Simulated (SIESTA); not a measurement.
The system is NbRu.

```
Ru Nb
1.0
     3.18400    0.00000    0.00000
     0.00000    3.18400    0.00000
     0.00000    0.00000    3.18400
Ru Nb
1 1
Direct
  0.50000 0.50000 0.50000
  0.00000 0.00000 0.00000
```

| Property | Result |
| --- | --- |
| Program | SIESTA 5.4.2 |
| Task | single point |
| Functional | PBE |
| Potentials or basis | PseudoDojo 0.4 standard (PBE files) |
| Basis | DZP (energy shift 0.003 Ry; two zetas on semicore shells) |
| Grid cutoff | 800 Ry |
| Energy shift | 0.003 Ry |
| k mesh | 8 × 8 × 8 |
| Occupations | fermi-dirac, width 0.05 eV |
| Spin | no spin polarisation |

On this cell: pressure 0.1 GPa; largest force zero by symmetry; band gap on the k mesh none (metal or under the smearing width).

The same run follows on a disturbed copy (atoms moved at random, drawn with an rms of 0.05 Å):

```xyz
2
Lattice="3.1840 0.0000 0.0000 0.0000 3.1840 0.0000 0.0000 0.0000 3.1840" Properties=species:S:1:pos:R:3 pbc="T T T"
Ru    1.6034    1.6182    1.6221
Nb    0.0270   -0.0003    0.0030
```

Question: What does the disturbed cell give?

Answer: The energy (extrapolated to zero smearing) moves by +1.3 meV/atom; pressure 0.2 GPa; largest force 0.132 eV/Å; band gap on the k mesh none (metal or under the smearing width).

Forces on the atoms (eV/Å):
```
Ru   0.049 -0.085 -0.087
Nb  -0.050  0.085  0.087
```

Caveats: the basis of atomic orbitals isn't converged, which shifts pressures, moduli and gaps.

Of two timed runs behind this (PBE single point; inputs of 2 atoms), the shorter took 2 min of wall time and the longer 2.1 min, on one thread of Arm Neoverse V2. Launch command: `siesta < NbRu.fdf > NbRu.out 2>&1`. The hosts were shared, so the times are rough.
